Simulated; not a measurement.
The system is HfS2.

```xyz
3
Lattice="3.6397 0.0000 0.0000 -1.8198 3.1520 0.0000 0.0000 0.0000 6.0556" Properties=species:S:1:pos:R:3 pbc="T T T"
Hf    0.0000    0.0000    0.0000
S     0.0000    2.1014    1.4294
S     1.8198    1.0507    4.6262
```

The cell is a database's computed one.

* Program: an electronic-structure code
* Task: relaxation of cell and atoms
* Functional: RPBE
* Dispersion: D4
* Potentials or basis: built-in PAW
* Cutoff: 420 eV (not typed: the program's choice for these potentials)
* k mesh: 8 × 8 × 5
* Occupations: fermi-dirac, width 0.05 eV
* Spin: no spin polarisation

At the start: volume 23.16 Å³/atom.

Q: Where does the relaxation end?

A: It ends after 6 steps and the volume is 21.54 Å³/atom (-7.0 %); space group P-3m1 (No. 164, to 0.05 Å).

The path:
| step | energy change (eV) | largest force (eV/Å) | volume (Å³) |
| --- | --- | --- | --- |
| 1 | 0.0000 | 0.2676 | 69.47 |
| 2 | -0.0214 | 0.0410 | 67.34 |
| 3 | -0.0311 | 0.0265 | 65.22 |
| 4 | -0.0323 | 0.0060 | 64.82 |
| 5 | -0.0324 | 0.0026 | 64.63 |
| 6 | -0.0316 | 0.0028 | 64.63 |

Final structure:
```cif
data_structure
_symmetry_space_group_name_H-M 'P 1'
_symmetry_Int_Tables_number 1
_cell_length_a 3.6077
_cell_length_b 3.6077
_cell_length_c 5.7334
_cell_angle_alpha 90.000
_cell_angle_beta 90.000
_cell_angle_gamma 120.000
_cell_volume 64.63
loop_
_atom_site_label
_atom_site_type_symbol
_atom_site_fract_x
_atom_site_fract_y
_atom_site_fract_z
_atom_site_occupancy
Hf1 Hf 0.00000 0.00000 0.00000 1
S1 S 0.33333 0.66667 0.25446 1
S2 S 0.66667 0.33333 0.74554 1
```

Caveat: the plane-wave basis is chosen anew once the cell has moved, so the energies of steps on either side of that aren't comparable; the PAW data sets come from PBE, with cores solved anew for the run's functional, which leaves a small shift of forces and pressure.

The RPBE+D4 cell relaxation behind this (3 atoms in its input) took 29 s of wall time on 2 threads of Intel Xeon at 2.7 GHz, with a peak memory of 0.43 GiB. The command was `dft run input.yaml --threads 2 --pin off --max-ram 5632MiB --backend cpu --events-out ev --progress --plain --runs-dir out`. The host was shared, and the program was a development build.
